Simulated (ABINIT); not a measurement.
Mg3Sb2:

```
Sb Mg
1.0
     4.58200    0.00000    0.00000
    -2.29100    3.96813    0.00000
     0.00000    0.00000    7.24400
Sb Mg
2 3
Direct
  0.66667 0.33333 0.76500
  0.33333 0.66667 0.23500
  0.00000 0.00000 0.00000
  0.66667 0.33333 0.37000
  0.33333 0.66667 0.63000
```

Base run:

```yaml
Program: ABINIT 10.8.3 (patched build)
Functional: LDA
Potentials_or_basis: JTH PAW LDA v2.0
Cutoff: 408 eV
k_mesh: 6 × 6 × 3
Occupations: fermi-dirac, width 0.05 eV
Spin: no spin polarisation
```

Its results: band gap on the k mesh 0.27 eV, indirect (least direct gap 1.01 eV); largest force 0.341 eV/Å.

Task: The run is repeated on the same cell with these changes: k mesh from 6 × 6 × 3 to 4 × 4 × 2. What comes out?

Result: Band gap on the k mesh 0.44 eV, indirect (least direct gap 1.01 eV); largest force 0.332 eV/Å.

Caveats: some runs use coarse meshes; spin-orbit coupling is left out, which moves the levels of the heavy elements; an odd mesh through Γ misses points on the zone boundary, where band edges often lie (some runs).

Not every run made on this cell is shown here.

Cost: of two timed runs behind this (LDA single point; inputs of 5 atoms), the shorter took 21 s of wall time and the longer 49 s, on one thread of Arm Neoverse V2. Launch command: `abinit run.abi > log 2>&1`. The hosts were shared with other jobs, which can slow a run.
